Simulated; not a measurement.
The system is Al2O3.

```
Al O
1.0
     2.39880    1.38495    4.46271
    -2.39880    1.38495    4.46271
     0.00000   -2.76990    4.46271
Al O
4 6
Direct
  0.69320 0.69320 0.69320
  0.30680 0.30680 0.30680
  0.50000 0.50000 0.50000
  0.00000 0.00000 0.00000
  0.10797 0.39604 0.72036
  0.27964 0.89203 0.60396
  0.60396 0.27964 0.89203
  0.39604 0.72036 0.10797
  0.72036 0.10797 0.39604
  0.89203 0.60396 0.27964
```

Measurements of this composition are mostly on another form, of space group No. 167.

* Program: an electronic-structure code
* Task: relaxation of cell and atoms
* Functional: PBE
* Potentials or basis: JTH PAW
* Cutoff: 1380 eV (not typed: the program's choice for these potentials)
* k mesh: 7 × 7 × 7
* Occupations: fermi-dirac, width 0.05 eV
* Spin: no spin polarisation

At the start: volume 8.90 Å³/atom.

Question: How do energy, volume and symmetry change on relaxing?

Answer: It ends after 5 steps and the volume is 9.22 Å³/atom (+3.7 %); space group R-3 (No. 148, to 0.05 Å).

The path:
| step | energy change (eV) | largest force (eV/Å) | volume (Å³) |
| --- | --- | --- | --- |
| 1 | 0.0000 | 0.2509 | 88.96 |
| 2 | -0.0530 | 0.1400 | 90.31 |
| 3 | -0.0794 | 0.0151 | 92.11 |
| 4 | -0.0795 | 0.0070 | 92.21 |
| 5 | -0.0804 | 0.0070 | 92.21 |

Final structure:
```yaml
crystal:
  lattice:
    - [2.42545, 1.40034, 4.52486]
    - [-2.42545, 1.40034, 4.52486]
    - [0.00000, -2.80067, 4.52486]
  atoms:
    - { symbol: Al, position: [0.69288, 0.69288, 0.69288] }
    - { symbol: Al, position: [0.30712, 0.30712, 0.30712] }
    - { symbol: Al, position: [0.50000, 0.50000, 0.50000] }
    - { symbol: Al, position: [0.00000, 0.00000, 0.00000] }
    - { symbol: O, position: [0.10797, 0.39605, 0.72016] }
    - { symbol: O, position: [0.27984, 0.89203, 0.60395] }
    - { symbol: O, position: [0.60395, 0.27984, 0.89203] }
    - { symbol: O, position: [0.39605, 0.72016, 0.10797] }
    - { symbol: O, position: [0.72016, 0.10797, 0.39605] }
    - { symbol: O, position: [0.89203, 0.60395, 0.27984] }
```

Caveat: the plane-wave basis is chosen anew once the cell has moved, so the energies of steps on either side of that aren't comparable.

Time and hardware: the PBE cell relaxation behind this (10 atoms in its input) needed 72 s on 4 threads of Arm Neoverse V2, with a peak memory of 1.4 GiB. Launch command: `dft run input.yaml --threads 4 --pin off --max-ram 11264MiB --backend cpu --events-out ev --progress --plain --runs-dir out`. The host was shared, and the program was a development build.
